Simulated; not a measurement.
Geometry optimisation: input, command and trajectory.

```yaml
crystal:
  lattice:
    - [0.0, -7.7921502988, 5.5019999418]
    - [0.0, 7.7921502988, 5.5019999418]
    - [-7.7921502988, 0.0, -5.5019999418]
  atoms:
    - { symbol: Al, position: [0.4887283411, 0.2488957989, 0.2557087238] }
    - { symbol: Al, position: [0.2231316838, 0.4803906402, 0.2308552725] }
    - { symbol: Al, position: [0.7479073346, -0.0054698255, 0.2318972457] }
    - { symbol: Al, position: [0.0076999972, 0.7649236861, 0.2586567023] }
    - { symbol: Al, position: [0.748471803, 0.4819400346, 0.7450657834] }
    - { symbol: Al, position: [0.993733439, 0.2285203713, 0.7226523817], spin: 0.091 }
    - { symbol: Al, position: [0.5012381016, 0.7259635839, 0.731999655], spin: 0.091 }
    - { symbol: Al, position: [0.2732865917, 0.0056810733, 0.7557447215] }
    - { symbol: Ga, position: [0.4999161133, -0.0177341885, 0.4744598893], spin: 0.091 }
    - { symbol: Ga, position: [0.2481846798, 0.2458579044, 0.4961209256] }
    - { symbol: Ga, position: [0.7452048048, 0.7418268451, 0.4918641732], spin: 0.091 }
    - { symbol: Ga, position: [0.0094867036, 0.5093258157, 0.5168554756] }
    - { symbol: Ga, position: [0.7479765975, 0.3264268745, 1.0736286125], spin: 0.091 }
    - { symbol: Ga, position: [0.9919938165, 0.9667983983, 0.9781324568], spin: 0.091 }
    - { symbol: Ga, position: [0.4869074245, 0.5052767237, 0.9983283496] }
    - { symbol: Ga, position: [0.248197015, 0.7458651502, 0.9961241285] }
    - { symbol: P, position: [0.2573830582, -0.0021876159, -0.0035042634] }
    - { symbol: P, position: [-0.0344961002, 0.2050453785, -0.0444331443], spin: 0.091 }
    - { symbol: P, position: [0.493939675, 0.7509232632, -0.0139650204] }
    - { symbol: P, position: [0.7480772292, 0.5324052381, 0.0091456933] }
    - { symbol: P, position: [0.4945860644, 0.2367416748, 0.5010072809] }
    - { symbol: P, position: [0.7476277724, -0.0168276, 0.4784295291], spin: 0.091 }
    - { symbol: P, position: [0.2407641323, 0.4898361912, 0.4882145705] }
    - { symbol: P, position: [0.0136585036, 0.7560900778, 0.5064281093] }
    - { symbol: P, position: [0.748348749, 0.2590266724, 0.2827169426] }
    - { symbol: P, position: [0.4827895776, 0.4907266266, 0.2409506223] }
    - { symbol: P, position: [1.0018003083, 1.0043339584, 0.2406216603] }
    - { symbol: P, position: [0.2390148167, 0.7370366905, 0.2388834883] }
    - { symbol: P, position: [1.0024276742, 0.4900193381, 0.755462194] }
    - { symbol: P, position: [0.2556066451, 0.2453850073, 0.747539855] }
    - { symbol: P, position: [0.7432017444, 0.7195491198, 0.7292125919], spin: 0.091 }
    - { symbol: P, position: [0.5359414138, 0.9912994894, 0.739338877], spin: 0.091 }
    - { symbol: C, position: [0.746709281, 0.1516264058, 0.9017275353], spin: 0.091 }
  host:
    lattice:
      - [3.8960751494, 0.0, 0.0]
      - [0.0, 3.8960751494, 0.0]
      - [0.0, 0.0, 5.5019999418]
    atoms:
      - { symbol: Al, position: [0.5, 0.5, 0.5] }
      - { symbol: Ga, position: [0.0, 0.0, 0.0] }
      - { symbol: P, position: [0.0, 0.5, 0.2511565517] }
      - { symbol: P, position: [0.5, 0.0, 0.7488434483] }
total_charge: 3
basis:
  ecutwfc: 420
  xc_grid: 2
kpoints:
  mp_grid: { grid: [2, 2, 2], shift: [0.5, 0.5, 0.5] }
hamiltonian:
  xc: pbe
scf:
  occupations: { method: gaussian, width: 0.01 }
output:
  forces: true
  stress: false
  eigenvalues: true
  populations: true
  charged_corrections:
    defect_position: [0.75, 0.0, 0.75]
    epsilon: [[11.5754, 0.0, 0.0], [0.0, 11.5754, 0.0], [0.0, 0.0, 11.6347]]
  write_density: true
  write_potential: true
  elf: true
  volumetric_format: npy
magnetization:
  spin_polarized: true
relax:
  adjacent_minimum: "off"
  f_tol: 0.025
  max_steps: 45
```

```bash
dft run input.yaml --threads 4 --pin off --max-ram 10240MiB --backend cpu --events-out ev --progress --plain --runs-dir out
```

The calculation used DFT PBE, scalar-relativistic, plane waves, PAW.

The cell holds a point defect: C interstitial, charge +3.

Of 6 frames 5 are shown, positions in Å and forces in eV/Å; the SCF threshold varies from step to step. The mark taken_back stands on steps that the optimiser undid.

```xyz
33
Lattice="0.0000 -7.7922 5.5020 0.0000 7.7922 5.5020 -7.7922 0.0000 -5.5020" Properties=species:S:1:pos:R:3:forces:R:3 pbc="T T T" step=1 free_energy_over_end_meV_per_atom=6.50
Al   -1.9925   -1.8688    2.6515    0.0229    0.0220    0.0077
Al   -1.7989    2.0046    2.6006   -0.1656   -0.1459    0.1712
Al   -1.8070   -5.8704    2.8090    0.0234    0.0537    0.0208
Al   -2.0155    5.9004    2.8278   -0.0688   -0.0102   -0.0164
Al   -5.8057   -2.0769    2.6704   -0.0247   -0.2973   -0.2417
Al   -5.6310   -5.9627    2.7488    0.1634   -0.0483    0.4054
Al   -5.7039    1.7511    2.7246   -0.0273   -0.1616   -0.4247
Al   -5.8889   -2.0852   -2.6232    0.1699    0.1601   -0.2013
Ga   -3.6971   -4.0336    0.0425    0.4530    0.0771    0.2281
Ga   -3.8658   -0.0181   -0.0114   -0.0214   -0.0103    0.0048
Ga   -3.8327   -0.0263    5.4754    0.2897   -0.4534    0.0623
Ga   -4.0274    3.8948    0.0108    0.0169    0.0282    0.0493
Ga   -8.3659   -3.2848    0.0043   -0.7669    0.3476   -0.2690
Ga   -7.6218   -0.1963    5.3956    0.0427   -0.2871   -0.0374
Ga   -7.7791    0.1431   -0.0338    0.0021    0.0188   -0.0723
Ga   -7.7619    3.8779   -0.0113    0.0251   -0.0186    0.0240
P     0.0273   -2.0226    1.4234   -0.0119    0.1165   -0.0334
P     0.3462    1.8665    1.1828   -0.0023    0.7964   -0.7851
P     0.1088    2.0025    6.9261   -0.0075    0.0134    0.0548
P    -0.0713   -1.6805    6.9949    0.1094    0.1293    0.1566
P    -3.9039   -2.0092    1.2672   -0.0170    0.0137   -0.0054
P    -3.7280   -5.9568    1.3885    0.0353    0.1500    0.0763
P    -3.8042    1.9408    1.3336    0.0284    0.0766    0.0263
P    -3.9462    5.7851    1.4488   -0.0605    0.1370   -0.0631
P    -2.2030   -3.8129    3.9871    0.1407   -0.0147    0.1026
P    -1.8775    0.0618    4.0306   -0.0108    0.0621    0.0007
P    -1.8750    0.0197    9.7139   -0.0353    0.0141   -0.0576
P    -1.8614    3.8807    4.0559   -0.0733    0.0283   -0.0641
P    -5.8867   -3.9928    4.0549   -0.0172    0.0204   -0.0309
P    -5.8249   -0.0796   -1.3565   -0.0268    0.0231   -0.0373
P    -5.6821   -0.1843    4.0359   -0.3426    0.3150    0.4034
P    -5.7610    3.5482    4.3350   -0.4298    0.2046   -0.0328
C    -7.0264   -4.6370   -0.0187    0.5865   -1.3604    0.5781
33
Lattice="0.0000 -7.7922 5.5020 0.0000 7.7922 5.5020 -7.7922 0.0000 -5.5020" Properties=species:S:1:pos:R:3:forces:R:3 pbc="T T T" step=2 free_energy_over_end_meV_per_atom=2.37
Al   -1.9920   -1.8708    2.6571    0.0036    0.0130    0.0100
Al   -1.8124    1.9863    2.6173   -0.1243   -0.0323    0.1116
Al   -1.8072   -5.8661    2.8110   -0.0135    0.0186    0.0114
Al   -2.0183    5.9014    2.8179    0.0039   -0.0020    0.0003
Al   -5.8084   -2.0701    2.6724   -0.0245   -0.1012   -0.0935
Al   -5.6213   -5.9576    2.7783    0.1080    0.0142    0.1793
Al   -5.7135    1.7356    2.6898   -0.0260   -0.1234   -0.1459
Al   -5.8686   -2.0616   -2.6533    0.0278    0.1063   -0.0815
Ga   -3.6688   -4.0268    0.0599    0.2101    0.0065    0.1438
Ga   -3.8711   -0.0147   -0.0080    0.0183   -0.0114   -0.0029
Ga   -3.8101   -0.0560    5.4835    0.0731   -0.1600    0.0103
Ga   -4.0242    3.9000    0.0089   -0.0097   -0.0003    0.0051
Ga   -8.3714   -3.2977   -0.0025   -0.4122    0.2745   -0.1044
Ga   -7.6501   -0.2144    5.4026    0.0188   -0.1541   -0.0719
Ga   -7.7760    0.1431   -0.0373   -0.0111   -0.0200   -0.0143
Ga   -7.7688    3.8831   -0.0123    0.0242   -0.0151   -0.0091
P     0.0227   -2.0215    1.4278   -0.0029    0.0507   -0.0163
P     0.3482    1.8719    1.1733    0.0784    0.6326   -0.5489
P     0.0955    2.0051    6.9181    0.0311    0.0051    0.0113
P    -0.0675   -1.6815    6.9923    0.0551    0.0373    0.0561
P    -3.9040   -2.0015    1.2744   -0.0021    0.0208   -0.0050
P    -3.7265   -5.9595    1.3949   -0.0067    0.1015    0.0077
P    -3.8004    1.9487    1.3291   -0.0027    0.0062    0.0121
P    -3.9374    5.7889    1.4357   -0.0172    0.0566   -0.0354
P    -2.1992   -3.8169    3.9886    0.0764   -0.0170    0.0536
P    -1.8726    0.0531    4.0370   -0.0295    0.0329   -0.0164
P    -1.8907    0.0194    9.7038    0.0059   -0.0048    0.0050
P    -1.8635    3.8837    4.0444   -0.0269    0.0120   -0.0089
P    -5.8896   -3.9794    4.0610    0.0014   -0.0146   -0.0047
P    -5.8243   -0.0802   -1.3554   -0.0229    0.0125   -0.0141
P    -5.7092   -0.1630    4.0732   -0.1024    0.1388    0.0988
P    -5.7628    3.5547    4.3177   -0.3245    0.0718    0.1232
C    -7.0008   -4.6571   -0.0159    0.4230   -0.9557    0.3335
33
Lattice="0.0000 -7.7922 5.5020 0.0000 7.7922 5.5020 -7.7922 0.0000 -5.5020" Properties=species:S:1:pos:R:3:forces:R:3 pbc="T T T" step=3 free_energy_over_end_meV_per_atom=3.00 taken_back
Al   -1.9988   -1.8739    2.6766   -0.0221    0.0276   -0.0341
Al   -1.9573    1.9949    2.7056    0.3570   -0.0708   -0.1392
Al   -1.8035   -5.8582    2.8258   -0.0066   -0.0411   -0.0532
Al   -2.0104    5.9141    2.7983   -0.0356    0.0047    0.0323
Al   -5.8143   -2.0787    2.6504    0.0360    0.0110    0.0580
Al   -5.5666   -5.9200    2.8250   -0.1776   -0.0301   -0.0684
Al   -5.7580    1.6890    2.6492    0.0187    0.1683    0.0981
Al   -5.8705   -1.9441   -2.7242    0.0315   -0.3079    0.1444
Ga   -3.6205   -4.0166    0.1280   -0.1148    0.0471   -0.1455
Ga   -3.8676   -0.0146   -0.0125    0.0289   -0.0252   -0.0014
Ga   -3.8173   -0.0605    5.4882    0.0751   -0.0931    0.0023
Ga   -4.0167    3.9120    0.0070   -0.0249    0.0321   -0.0300
Ga   -8.3339   -3.3440   -0.0084    0.0172   -0.0171    0.0057
Ga   -7.6530   -0.2658    5.3434   -0.0700    0.0935    0.1652
Ga   -7.7919    0.1303   -0.0364   -0.0251    0.0422    0.0343
Ga   -7.7672    3.8853   -0.0128    0.0078   -0.0173    0.0017
P    -0.0014   -2.0103    1.4167    0.0457    0.0093   -0.0200
P     0.4090    1.8708    1.1311   -0.5756   -0.3116    0.6176
P     0.0694    2.0031    6.9013   -0.0013   -0.0364    0.0060
P    -0.0602   -1.7054    6.9745    0.0248    0.0110   -0.0028
P    -3.9003   -1.9832    1.2829    0.0032   -0.0135    0.0465
P    -3.7104   -5.9615    1.4060   -0.0108    0.0352    0.0410
P    -3.8451    1.9526    1.3139    0.0350   -0.0273    0.0068
P    -3.9251    5.8031    1.4183   -0.0227    0.0439    0.0053
P    -2.1757   -3.8224    4.0070   -0.0177   -0.0157   -0.0129
P    -1.8914    0.0426    4.0542   -0.0472    0.0322    0.0012
P    -1.8979    0.0198    9.6961    0.0137    0.0037   -0.0361
P    -1.8740    3.9174    4.0612    0.0110   -0.0383    0.0031
P    -5.8877   -3.9542    4.0741    0.0352    0.0021   -0.0199
P    -5.8316   -0.0443   -1.3421    0.0206   -0.0198   -0.0290
P    -5.7091   -0.1691    4.0677   -0.0229    0.0134   -0.0572
P    -5.7581    3.5156    4.3349    0.3641    0.5265   -0.6203
C    -6.9270   -4.7451   -0.0160    0.0497   -0.0390    0.0006
33
Lattice="0.0000 -7.7922 5.5020 0.0000 7.7922 5.5020 -7.7922 0.0000 -5.5020" Properties=species:S:1:pos:R:3:forces:R:3 pbc="T T T" step=4 free_energy_over_end_meV_per_atom=0.08
Al   -1.9922   -1.8718    2.6685    0.0101   -0.0120   -0.0020
Al   -1.8605    1.9834    2.6579   -0.0337    0.0463   -0.0308
Al   -1.8126   -5.8663    2.8065   -0.0144   -0.0038   -0.0208
Al   -2.0119    5.9042    2.8079    0.0130   -0.0109   -0.0002
Al   -5.8094   -2.0689    2.6693    0.0020    0.0284    0.0246
Al   -5.6122   -5.9405    2.8063    0.0406   -0.0275   -0.0048
Al   -5.7308    1.7250    2.6656    0.0120   -0.0025    0.0182
Al   -5.8640   -2.0186   -2.6842   -0.0404    0.0147    0.0210
Ga   -3.6389   -4.0115    0.0929    0.0006   -0.0092    0.0000
Ga   -3.8650   -0.0167   -0.0127   -0.0070    0.0141   -0.0052
Ga   -3.8113   -0.0697    5.4893   -0.0372    0.0392   -0.0036
Ga   -4.0175    3.9041    0.0078    0.0180   -0.0155    0.0044
Ga   -8.3555   -3.3274   -0.0101   -0.0534    0.0998    0.0057
Ga   -7.6619   -0.2355    5.3860    0.0135   -0.0272   -0.0060
Ga   -7.7875    0.1320   -0.0372    0.0063   -0.0039    0.0097
Ga   -7.7616    3.8812   -0.0124   -0.0096    0.0043    0.0050
P     0.0159   -2.0163    1.4242   -0.0057   -0.0021    0.0012
P     0.3461    1.8930    1.1565   -0.0307   -0.0355    0.0378
P     0.0858    1.9999    6.9087   -0.0152    0.0073   -0.0120
P    -0.0579   -1.6985    6.9840   -0.0087   -0.0280   -0.0253
P    -3.9009   -1.9870    1.2851    0.0067   -0.0048   -0.0103
P    -3.7350   -5.9509    1.3979    0.0073   -0.0194    0.0086
P    -3.8088    1.9477    1.3239   -0.0125    0.0062   -0.0051
P    -3.9309    5.7963    1.4266    0.0170   -0.0203    0.0052
P    -2.1844   -3.8269    3.9946   -0.0055    0.0152   -0.0068
P    -1.8876    0.0494    4.0455    0.0332   -0.0208    0.0151
P    -1.8930    0.0191    9.6947   -0.0184   -0.0045    0.0029
P    -1.8624    3.8959    4.0507   -0.0046    0.0027    0.0085
P    -5.8840   -3.9670    4.0678   -0.0106    0.0104    0.0050
P    -5.8298   -0.0703   -1.3500    0.0049    0.0099   -0.0077
P    -5.7227   -0.1461    4.0794    0.0135   -0.0232   -0.0098
P    -5.7654    3.5641    4.3165   -0.0710   -0.0040    0.0044
C    -6.9565   -4.7265   -0.0224    0.1799   -0.0234   -0.0272
33
Lattice="0.0000 -7.7922 5.5020 0.0000 7.7922 5.5020 -7.7922 0.0000 -5.5020" Properties=species:S:1:pos:R:3:forces:R:3 pbc="T T T" step=6 free_energy_over_end_meV_per_atom=0.00
Al   -1.9920   -1.8720    2.6680   -0.0016    0.0107    0.0020
Al   -1.8693    1.9900    2.6534    0.0009   -0.0088    0.0129
Al   -1.8159   -5.8670    2.8048    0.0090   -0.0072   -0.0012
Al   -2.0109    5.9035    2.8083   -0.0091   -0.0026   -0.0024
Al   -5.8075   -2.0677    2.6701    0.0065   -0.0035    0.0031
Al   -5.6061   -5.9412    2.8066    0.0020    0.0014    0.0073
Al   -5.7345    1.7249    2.6689   -0.0018   -0.0017   -0.0034
Al   -5.8696   -2.0135   -2.6829    0.0036    0.0062   -0.0064
Ga   -3.6396   -4.0134    0.0940   -0.0051    0.0062   -0.0032
Ga   -3.8674   -0.0150   -0.0126    0.0062   -0.0085   -0.0002
Ga   -3.8135   -0.0675    5.4872    0.0110   -0.0122   -0.0013
Ga   -4.0150    3.9046    0.0062   -0.0048    0.0077    0.0055
Ga   -8.3499   -3.3240   -0.0137    0.0152   -0.0209    0.0011
Ga   -7.6606   -0.2403    5.3823   -0.0075    0.0015   -0.0002
Ga   -7.7868    0.1318   -0.0343   -0.0037    0.0024    0.0011
Ga   -7.7629    3.8804   -0.0130    0.0017   -0.0038   -0.0001
P     0.0140   -2.0171    1.4226    0.0001   -0.0054    0.0032
P     0.3473    1.8887    1.1608   -0.0189    0.0083   -0.0054
P     0.0828    2.0005    6.9090    0.0021    0.0032    0.0023
P    -0.0572   -1.7018    6.9836    0.0108    0.0075   -0.0032
P    -3.8999   -1.9874    1.2835   -0.0040    0.0000    0.0009
P    -3.7333   -5.9537    1.3966   -0.0024    0.0051    0.0047
P    -3.8168    1.9492    1.3222    0.0071    0.0004   -0.0009
P    -3.9312    5.7953    1.4281   -0.0014   -0.0008    0.0025
P    -2.1812   -3.8261    3.9945    0.0026   -0.0043   -0.0045
P    -1.8839    0.0509    4.0445   -0.0053   -0.0009   -0.0006
P    -1.8956    0.0191    9.6951    0.0071    0.0007    0.0007
P    -1.8648    3.8966    4.0524    0.0063    0.0030   -0.0050
P    -5.8842   -3.9664    4.0681    0.0033    0.0015   -0.0039
P    -5.8303   -0.0672   -1.3491   -0.0019   -0.0052    0.0010
P    -5.7211   -0.1488    4.0778   -0.0036    0.0007   -0.0040
P    -5.7679    3.5652    4.3152   -0.0101    0.0092   -0.0003
C    -6.9395   -4.7322   -0.0133   -0.0141    0.0103   -0.0021
```

It took 3.2 min on 4 threads of Intel(R) Xeon(R) Platinum 8488C (Sapphire Rapids), with other jobs on the host, peak memory 2.2 GiB.